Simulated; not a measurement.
Relaxing Zn$_{14}$NiS$_{15}$

These are results of DFT PBE, scalar-relativistic, plane waves, PAW, not measurements. Run with 420 eV cutoff, 2×2×2 k-mesh, Gaussian smearing of 0.01 eV, collinear spin.

What was changed: Ni on a Zn site (Wyckoff letter a), charge +0, atoms relaxed at the host's cell.

In a supercell of 30 atoms the defect feels its periodic images.

Command:

```bash
dft run input.yaml --threads 4 --pin off --max-ram 10240MiB --backend cpu --events-out ev --progress --plain --runs-dir out
```

Input:

```yaml
crystal:
  lattice:
    - [0.0, -6.661821405, 0.0]
    - [0.0, -2.220607135, 9.4492875342]
    - [-9.6155109536, -3.3309107025, 0.0]
  atoms:
    - { symbol: Ni, position: [0.5935153301, 1.0082039301, 0.7991068449], spin: 2.0 }
    - { symbol: Zn, position: [0.8000340935, 0.9998977195, 0.4] }
    - { symbol: Zn, position: [0.2000340935, 0.9998977195, 0.6] }
    - { symbol: Zn, position: [0.4000340935, 0.9998977195, 0.2] }
    - { symbol: Zn, position: [3.40935e-05, 0.9998977195, 0.0] }
    - { symbol: Zn, position: [0.3777461544, 0.6667615369, 0.8] }
    - { symbol: Zn, position: [0.5777461544, 0.6667615369, 0.4] }
    - { symbol: Zn, position: [0.9777461544, 0.6667615369, 0.6] }
    - { symbol: Zn, position: [0.1777461544, 0.6667615369, 0.2] }
    - { symbol: Zn, position: [0.7777461544, 0.6667615369, 0.0] }
    - { symbol: Zn, position: [0.1554679134, 0.3335962599, 0.8] }
    - { symbol: Zn, position: [0.3554679134, 0.3335962599, 0.4] }
    - { symbol: Zn, position: [0.7554679134, 0.3335962599, 0.6] }
    - { symbol: Zn, position: [0.9554679134, 0.3335962599, 0.2] }
    - { symbol: Zn, position: [0.5554679134, 0.3335962599, 0.0] }
    - { symbol: S, position: [0.511282087, 0.2510932802, 0.8143529057] }
    - { symbol: S, position: [0.7167048925, 0.2498853226, 0.4] }
    - { symbol: S, position: [0.1167048925, 0.2498853226, 0.6] }
    - { symbol: S, position: [0.3167048925, 0.2498853226, 0.2] }
    - { symbol: S, position: [0.9167048925, 0.2498853226, 0.0] }
    - { symbol: S, position: [0.072146902, 0.583559294, 0.8] }
    - { symbol: S, position: [0.272146902, 0.583559294, 0.4] }
    - { symbol: S, position: [0.672146902, 0.583559294, 0.6] }
    - { symbol: S, position: [0.872146902, 0.583559294, 0.2] }
    - { symbol: S, position: [0.472146902, 0.583559294, 0.0] }
    - { symbol: S, position: [0.2931449288, 0.9256372208, 0.7972642386] }
    - { symbol: S, position: [0.4945740443, 0.9162778671, 0.4] }
    - { symbol: S, position: [0.9046709882, 0.9029283826, 0.5980664603] }
    - { symbol: S, position: [0.0945740443, 0.9162778671, 0.2] }
    - { symbol: S, position: [0.6963910167, 0.9236362185, 0.0039111839] }
  host:
    lattice:
      - [1.9231021907, 1.1103035675, 9.4492875342]
      - [-1.9231021907, 1.1103035675, 9.4492875342]
      - [0.0, -2.220607135, 9.4492875342]
    atoms:
      - { symbol: Zn, position: [0.9999659065, 0.9999659065, 0.9999659065] }
      - { symbol: Zn, position: [0.2222538456, 0.2222538456, 0.2222538456] }
      - { symbol: Zn, position: [0.4445320866, 0.4445320866, 0.4445320866] }
      - { symbol: S, position: [0.0832951075, 0.0832951075, 0.0832951075] }
      - { symbol: S, position: [0.527853098, 0.527853098, 0.527853098] }
      - { symbol: S, position: [0.3054259557, 0.3054259557, 0.3054259557] }
basis:
  ecutwfc: 420
  xc_grid: 2
kpoints:
  mp_grid: { grid: [2, 2, 2], shift: [0.0, 0.0, 0.0] }
hamiltonian:
  xc: pbe
scf:
  occupations: { method: gaussian, width: 0.01 }
output:
  forces: true
  stress: false
  eigenvalues: true
  populations: true
  charged_corrections:
    defect_position: [0.60003409, 0.99989772, 0.8]
    epsilon: [[9.1424, 0.0, 0.0], [0.0, 9.1424, 0.0], [0.0, 0.0, 9.5496]]
  write_density: true
  write_potential: true
  elf: true
  volumetric_format: npy
magnetization:
  spin_polarized: true
relax:
  adjacent_minimum: "off"
  f_tol: 0.025
  max_steps: 45
```

F is the free energy.

Steps:

| step | F − F(1) (eV) | largest force component (eV/Å) |
| --- | --- | --- |
| 1 | 0.0000 | 1.226 |
| 2 | -0.2469 | 0.515 |
| 3 | -0.2742 | 0.378 |
| 4 | -0.3272 | 0.051 |
| 5 | -0.3287 | 0.017 |

Relaxed structure:

```yaml
crystal:
  lattice:
    - [0.00000, -6.66182, 0.00000]
    - [0.00000, -2.22061, 9.44929]
    - [-9.61551, -3.33091, 0.00000]
  atoms:
    - { symbol: Ni, position: [0.61052, 0.00717, 0.79135] }
    - { symbol: Zn, position: [0.80145, 0.99758, 0.40172] }
    - { symbol: Zn, position: [0.20188, 0.99797, 0.60222] }
    - { symbol: Zn, position: [0.40314, 0.00017, 0.19535] }
    - { symbol: Zn, position: [0.00190, 0.00101, 0.99619] }
    - { symbol: Zn, position: [0.38024, 0.67074, 0.80009] }
    - { symbol: Zn, position: [0.57728, 0.66614, 0.40045] }
    - { symbol: Zn, position: [0.98006, 0.66284, 0.59943] }
    - { symbol: Zn, position: [0.17692, 0.66726, 0.20039] }
    - { symbol: Zn, position: [0.77717, 0.67128, 0.99824] }
    - { symbol: Zn, position: [0.15091, 0.33580, 0.80341] }
    - { symbol: Zn, position: [0.35355, 0.33137, 0.40283] }
    - { symbol: Zn, position: [0.75038, 0.33098, 0.60513] }
    - { symbol: Zn, position: [0.95202, 0.33444, 0.20266] }
    - { symbol: Zn, position: [0.55109, 0.33627, 0.00350] }
    - { symbol: S, position: [0.50833, 0.24808, 0.80756] }
    - { symbol: S, position: [0.71504, 0.24819, 0.40333] }
    - { symbol: S, position: [0.11330, 0.24884, 0.60364] }
    - { symbol: S, position: [0.31354, 0.25018, 0.20239] }
    - { symbol: S, position: [0.91254, 0.25120, 0.00270] }
    - { symbol: S, position: [0.07453, 0.58561, 0.80040] }
    - { symbol: S, position: [0.27368, 0.58130, 0.39920] }
    - { symbol: S, position: [0.67211, 0.58157, 0.60069] }
    - { symbol: S, position: [0.87091, 0.58515, 0.19915] }
    - { symbol: S, position: [0.47243, 0.58580, 0.00040] }
    - { symbol: S, position: [0.31044, 0.92075, 0.80021] }
    - { symbol: S, position: [0.49424, 0.91604, 0.39861] }
    - { symbol: S, position: [0.89528, 0.91087, 0.60322] }
    - { symbol: S, position: [0.09390, 0.91680, 0.19865] }
    - { symbol: S, position: [0.69314, 0.92138, 0.98957] }
```

The run converged. It took 79 s on 4 threads of AMD EPYC 9R45 96-Core Processor (Zen 5) (shared host), peak memory 3.1 GiB.